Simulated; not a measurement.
BaAlSiH:

```
Ba Si Al H
1.0
     4.33423    0.00000    0.00000
    -2.16711    3.75355    0.00000
     0.00000    0.00000    5.26255
Ba Si Al H
1 1 1 1
Direct
  0.00000 0.00000 0.00044
  0.33333 0.66667 0.54231
  0.66667 0.33333 0.46525
  0.66667 0.33333 0.13491
```

The cell comes from a database or a generator and needn't be the stable form of this composition.

| Property | Result |
| --- | --- |
| Program | unnamed code |
| Task | relaxation of cell and atoms |
| Functional | LDA |
| Potentials or basis | built-in PAW |
| Cutoff | 420 eV (not typed: the program's choice for these potentials) |
| k mesh | 7 × 7 × 5 |
| Occupations | fermi-dirac, width 0.05 eV |
| Spin | no spin polarisation |

At the start: volume 21.40 Å³/atom.

Question: Where does the relaxation end?

Answer: It ends after 7 steps and the volume is 19.78 Å³/atom (-7.6 %); space group P3m1 (No. 156, to 0.05 Å).

Step by step:
| step | energy change (eV) | largest force (eV/Å) | volume (Å³) |
| --- | --- | --- | --- |
| 1 | 0.0000 | 0.0888 | 85.62 |
| 2 | -0.0589 | 0.3100 | 77.85 |
| 3 | -0.0797 | 0.0663 | 79.67 |
| 4 | -0.0809 | 0.0481 | 79.30 |
| 5 | -0.0812 | 0.0125 | 79.12 |
| 6 | -0.0812 | 0.0030 | 79.10 |
| 7 | -0.0800 | 0.0029 | 79.10 |

Final structure:
```cif
data_structure
_symmetry_space_group_name_H-M 'P 1'
_symmetry_Int_Tables_number 1
_cell_length_a 4.2683
_cell_length_b 4.2683
_cell_length_c 5.0137
_cell_angle_alpha 90.000
_cell_angle_beta 90.000
_cell_angle_gamma 120.000
_cell_volume 79.10
loop_
_atom_site_label
_atom_site_type_symbol
_atom_site_fract_x
_atom_site_fract_y
_atom_site_fract_z
_atom_site_occupancy
Ba1 Ba 0.00000 0.00000 0.00526 1
Si1 Si 0.33333 0.66667 0.54413 1
Al1 Al 0.66667 0.33333 0.47005 1
H1 H 0.66667 0.33333 0.12347 1
```

Caveat: the plane-wave basis is chosen anew once the cell has moved, so the energies of steps on either side of that aren't comparable; the PAW data sets come from PBE, with cores solved anew for the run's functional, which leaves a small shift of forces and pressure.

Time and hardware: the LDA cell relaxation behind this (4 atoms in its input) needed 23 s of wall time on 2 threads of Intel Xeon Platinum 8259CL (Skylake/Cascade Lake), with a peak memory of 0.46 GiB. Command: `dft run input.yaml --threads 2 --pin off --max-ram 5632MiB --backend cpu --events-out ev --progress --plain --runs-dir out`. The host was shared, so the time is rough. The program was a development build.
